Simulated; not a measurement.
# Structure relaxation of YFe₂

Computed with an electronic-structure code, DFT PBE, scalar-relativistic, plane waves, PAW. Cutoff 420 eV, Γ-centred k mesh, Gaussian smearing, collinear spin, first started from parallel moments.

The start is a database structure of YFe₂, space group Fd-3m (No. 227).

```xyz
6
Lattice="0.0000 3.6746 3.6746 3.6746 0.0000 3.6746 3.6746 3.6746 0.0000" Properties=species:S:1:pos:R:3 pbc="T T T"
Y     1.8373    1.8373    1.8373
Y     0.0000    0.0000    0.0000
Fe    4.5932    4.5932    4.5932
Fe    4.5932    2.7559    2.7559
Fe    2.7559    4.5932    2.7559
Fe    2.7559    2.7559    4.5932
```

Steps on the 10×10×10 mesh (6 atoms). 3 of 4 steps are shown, and the free energy counts from the last. Trial steps that were taken back and renewals of the plane-wave basis can be among the rows.

| step | ΔF (meV/atom) | V (Å³/atom) | P (GPa) |
| --- | --- | --- | --- |
| 1 | 5.3 | 16.54 | -2.87 |
| 2 | -0.1 | 16.01 | -0.18 |
| 4 | 0.0 | 15.97 | 0.02 |

A final relaxation ran on a 10×10×10 mesh. The relaxed crystal, Fd-3m (No. 227):

```cif
data_structure
_symmetry_space_group_name_H-M 'Fd-3m:1'
_symmetry_Int_Tables_number 227
_cell_length_a 7.2640
_cell_length_b 7.2640
_cell_length_c 7.2640
_cell_angle_alpha 90.000
_cell_angle_beta 90.000
_cell_angle_gamma 90.000
_cell_volume 383.29
loop_
_atom_site_label
_atom_site_type_symbol
_atom_site_symmetry_multiplicity
_atom_site_Wyckoff_symbol
_atom_site_fract_x
_atom_site_fract_y
_atom_site_fract_z
_atom_site_occupancy
Y1 Y 8 a 0.25000 0.25000 0.25000 1
Fe1 Fe 16 d 0.12500 0.62500 0.12500 1
```

- Volume per atom: 15.97 Å³
- Density: 6.95 g/cm³
- Energy over the elements: -0.07 eV/atom
- Gap on the 10×10×10 mesh: 0 eV (a metal)
- Net moment per atom: 1.05 μB
- Largest site moment: 1.94 μB

The zero of energy is the elements' standard structures at the same level; no fitted shifts are applied.

The final run used a 10×10×10 mesh on its 6-atom cell and 0.10 eV smearing. For metals, differences of a few meV/atom aren't resolved.

A structure relaxed within its symmetry needn't be a true minimum.

Cost: 2 runs of about 3.2 core-minutes in all, on Arm Neoverse V1 (shared hosts).